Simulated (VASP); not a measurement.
Crystal: PdPt.

```
CELL_PARAMETERS angstrom
1.38340 0.79871 4.56037
-1.38340 0.79871 4.56037
0.00000 -1.59741 4.56037
ATOMIC_POSITIONS crystal
Pt 0.50000 0.50000 0.50000
Pd 0.00000 0.00000 0.00000
```

The cell comes from a database or a generator and needn't be the stable form of this composition.

- Program: VASP 6.6.1
- Task: relaxation of cell and atoms
- Functional: PBEsol
- Potentials or basis: VASP PAW PBE potentials, release 64 (Pt, Pd)
- Cutoff: 600 eV
- k mesh: 11 × 11 × 11
- Occupations: fermi-dirac, width 0.05 eV
- Spin: no spin polarisation

At the start: pressure -6.2 GPa; volume 15.12 Å³/atom.

Q: How do energy, volume and symmetry change on relaxing?

A: Over 6 steps the energy falls by 8.4 meV/atom and the volume is 14.72 Å³/atom (-2.6 %); space group R-3m (No. 166, to 0.05 Å).

Step by step:
```csv
step,energy change (eV),largest force (eV/Å),pressure (GPa),volume (Å³)
1,0.0000,0.0000,-6.15,30.23
2,0.0678,0.0000,17.18,27.76
3,-0.0160,0.0000,-0.05,29.45
4,-0.0160,0.0000,0.08,29.43
5,-0.0167,0.0000,0.06,29.43
6,-0.0167,0.0000,0.04,29.43
```

Final structure:
```
Pt Pd
1.0
     1.37570    0.79426    4.48964
    -1.37570    0.79426    4.48964
     0.00000   -1.58852    4.48964
Pt Pd
1 1
Cartesian
  0.0000 0.0000 6.7345
  0.0000 0.0000 0.0000
```

Caveat: the PAW data sets were made with another functional, which shifts forces and pressure a little.

Run time: the PBEsol cell relaxation behind this (2 atoms in its input) took 5.5 min of wall time on one MPI rank of Intel Xeon 6975P-C (Granite Rapids). The command was `mpirun -np 1 vasp_std > vasp.out`. The host was shared, so the time is rough.
